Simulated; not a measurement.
The system is Mn3Si.

```
Mn Si
1.0
     0.00000    2.86100    2.86100
     2.86100    0.00000    2.86100
     2.86100    2.86100    0.00000
Mn Si
3 1
Cartesian
  4.2915 4.2915 4.2915
  1.4305 1.4305 1.4305
  2.8610 2.8610 2.8610
  0.0000 0.0000 0.0000
```

Base run:

- Program: an electronic-structure code
- Functional: PBEsol
- Potentials or basis: built-in PAW
- Cutoff: 420 eV (not typed: the program's choice for these potentials)
- k mesh: 8 × 8 × 8
- Occupations: fermi-dirac, width 0.05 eV
- Spin: collinear spin, ferromagnetic start
- Starting moments: [4.0, 4.0, 4.0, 0.0] μB

Its results: band gap on the k mesh none (metal or under the smearing width); pressure -15.9 GPa; net moment 1.01 μB per cell; site moments Mn -0.82, +2.56; Si +0.04 μB.

The run is repeated on the same cell with these changes: functional from PBEsol to RPBE. What comes out?

Band gap on the k mesh none (metal or under the smearing width); pressure -3.1 GPa; net moment 1.00 μB per cell; site moments Mn -0.87, +2.66; Si +0.04 μB.

RPBE binds less tightly than PBEsol, so the same cell stands under more pressure.

Caveats: the PAW data sets come from PBE, with cores solved anew for the run's functional, which leaves a small shift of forces and pressure; the starting moments weren't kept; so large a pressure means that the cell lies far from this level's equilibrium, or that cutoff or potentials fall short (some runs).

Wall time of the runs with 4 atoms in the input: RPBE band structure, 6.6 s; PBEsol band structure, 6.7 s. They ran on 2 threads of Intel Xeon 6975P-C (Granite Rapids). Launch command: `dft run input.yaml --threads 2 --pin off --max-ram 5632MiB --backend cpu --events-out ev --progress --plain --runs-dir out`. This isn't a like-for-like benchmark. The hosts were shared with other jobs. The program was a development build.
